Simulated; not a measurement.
Input and command of a calculation (plane waves; scalar-relativistic PAW potentials unless the input names others):

```yaml
crystal:
  lattice:
    - [-2.0273717651, -3.511510903, 0.0]
    - [2.0273717651, -3.511510903, 0.0]
    - [0.0, -5.2672663545, 19.9030283178]
  atoms:
    - { symbol: In, position: [0.79862725, 0.79862725, 0.268497] }
    - { symbol: In, position: [-0.1180394167, -0.1180394167, 0.6018303333] }
    - { symbol: In, position: [-0.0347060833, -0.0347060833, 0.9351636667] }
    - { symbol: Ga, position: [0.42364825, 0.42364825, 0.768469] }
    - { symbol: Ga, position: [0.2569815833, 0.2569815833, 0.1018023333] }
    - { symbol: Ga, position: [0.3403149167, 0.3403149167, 0.4351356667] }
    - { symbol: P, position: [0.33413125, 0.33413125, 0.887825] }
    - { symbol: P, position: [0.1674645833, 0.1674645833, 0.2211583333] }
    - { symbol: P, position: [0.2507979167, 0.2507979167, 0.5544916667] }
    - { symbol: P, position: [0.701344, 0.701344, 0.398208] }
    - { symbol: P, position: [-0.2153226667, -0.2153226667, 0.7315413333] }
    - { symbol: P, position: [0.6180106667, 0.6180106667, 0.0648746667] }
basis:
  ecutwfc: 420
kpoints:
  mp_grid: { grid: [9, 9, 2] }
hamiltonian:
  xc: lda
scf:
  occupations: { method: fixed }
  max_iter: 75
output:
  forces: true
  eigenvalues: true
  stress: true
```

```bash
dft run input.yaml --threads 2 --pin off --max-ram 5120MiB --backend cpu --events-out ev --progress --plain --runs-dir out
```

Abridged log:
```
Basis set: ecut = 420 eV, 5541 PW (Γ)
Bands: 66, of which v1, the nominal top of the filled ones, is band 54 counted from 1 (53 counted from 0)
Symmetry: 2 space group operations
k-points: 50 of 162 (time reversal used)
SCF iter   1: F=—  HF=-31850.446114 eV  |F-HF|=—  |Δ(HF+E_count)|=         —  Δρ=7.31e-3  dr2=1.82e-1  ethr=1.77e-3  ⟨swp⟩=5.8  Hψ=12209  notcnv=0  defer=477
SCF iter   2: F=—  HF=-31850.396065 eV  |F-HF|=—  |Δ(HF+E_count)|=   5.00e-2  Δρ=3.43e-3  dr2=3.30e-2  ethr=1.69e-4  ⟨swp⟩=3.0  Hψ=4568  notcnv=0  defer=489
SCF iter   3: F=—  HF=-31850.389068 eV  |F-HF|=—  |Δ(HF+E_count)|=   7.00e-3  Δρ=9.36e-4  dr2=1.60e-2  ethr=3.06e-5  ⟨swp⟩=3.3  Hψ=5859  notcnv=0  defer=500
SCF iter   4: F=—  HF=-31850.387271 eV  |F-HF|=—  |Δ(HF+E_count)|=   1.80e-3  Δρ=4.38e-4  dr2=8.48e-4  ethr=1.48e-5  ⟨swp⟩=3.4  Hψ=3648  notcnv=0  defer=350
automatic band count: iteration 4 solves 63 bands in place of 66: the levels show a gap, and the empty bands left out lie too high to hold charge; the band table lists the bands solved (type scf.n_extra_bands for more)
SCF iter   5: F=—  HF=-31850.387243 eV  |F-HF|=—  |Δ(HF+E_count)|=   2.83e-5  Δρ=1.42e-4  dr2=2.39e-4  ethr=7.85e-7  ⟨swp⟩=2.8  Hψ=3833  notcnv=0  defer=350
SCF iter   6: F=—  HF=-31850.387225 eV  |F-HF|=—  |Δ(HF+E_count)|=   1.77e-5  Δρ=5.92e-5  dr2=2.60e-5  ethr=2.21e-7  ⟨swp⟩=2.0  Hψ=5750  notcnv=0  defer=350
SCF iter   7: F=—  HF=-31850.387288 eV  |F-HF|=—  |Δ(HF+E_count)|=   6.26e-5  Δρ=2.19e-5  dr2=2.56e-6  ethr=2.41e-8  ⟨swp⟩=2.2  Hψ=4186  notcnv=0  defer=350
SCF iter   8: F=—  HF=-31850.387288 eV  |F-HF|=—  |Δ(HF+E_count)|=   5.05e-7  Δρ=8.23e-6  dr2=3.98e-7  ethr=2.37e-9  ⟨swp⟩=2.1  Hψ=5763  notcnv=0  defer=350
SCF iter   9: F=-31850.387288 eV  HF=-31850.387288 eV  |F-HF|=1.88e-8  |Δ(HF+E_count)|=   6.56e-8  Δρ=3.13e-6  dr2=3.51e-8  ethr=9.26e-11  ⟨swp⟩=15.9  Hψ=17211  notcnv=0
SCF 1 converged in 9 iterations: F = -31850.387288 eV  dr2 = 3.51e-8
SCF converged after 9 iterations
Free energy (F): -31850.387288 eV
Harris-Foulkes:  -31850.387288 eV  (|F-HF|=1.88e-8)
Internal energy: -31850.387288 eV  (E = F + TS)
E sigma→0 (E₀):  -31850.387288 eV
Fermi energy:    6.465091 eV
--- Forces (eV/Å), atoms counted from 1 ---
  atom   1  In     0.00000000     0.03628291    -0.08081411
  atom   2  In     0.00000000     0.00747125    -0.07483108
  atom   3  In     0.00000000     0.54210486     0.32426248
  atom   4  Ga     0.00000000    -0.00301608    -0.04853438
  atom   5  Ga     0.00000000     0.23446808     0.11820379
  atom   6  Ga     0.00000000     0.00704241    -0.03644057
  atom   7  P      0.00000000    -0.03485491     0.07858164
  atom   8  P      0.00000000    -0.10987775     0.15147482
  atom   9  P      0.00000000    -0.00458155     0.10805495
  atom  10  P      0.00000000    -0.01827083     0.00840702
  atom  11  P      0.00000000     0.01424769    -0.01624331
  atom  12  P      0.00000000    -0.67101874    -0.53210168
--- Stress (GPa, compression-positive) ---
       -4.573155       0.000000       0.000000
        0.000000      -5.471893      -0.882709
        0.000000      -0.882709      -4.357623
  P = ⅓ Tr σ = -4.8009 GPa (-48.009 kbar)
```

One setting here is unusual or wrong in general: fixed occupations typed without regard to the gap (scf.occupations: {"method": "gaussian", "width": 0.03} → {"method": "fixed"}). For this cell it did little harm to the result: the run converged in 9 SCF iterations (reference: 9) with an energy at zero smearing within 0.01 meV/atom of the reference's, pressure -4.80 GPa, largest force 0.856 eV/Å, gap on the mesh 0.10 eV. A reference run from the same start on usual settings converged with pressure -4.80 GPa, largest force 0.856 eV/Å, gap on the mesh 0.10 eV.

Time: 52 s on 2 threads of Arm Neoverse V1, on a shared host, peak memory 0.93 GiB.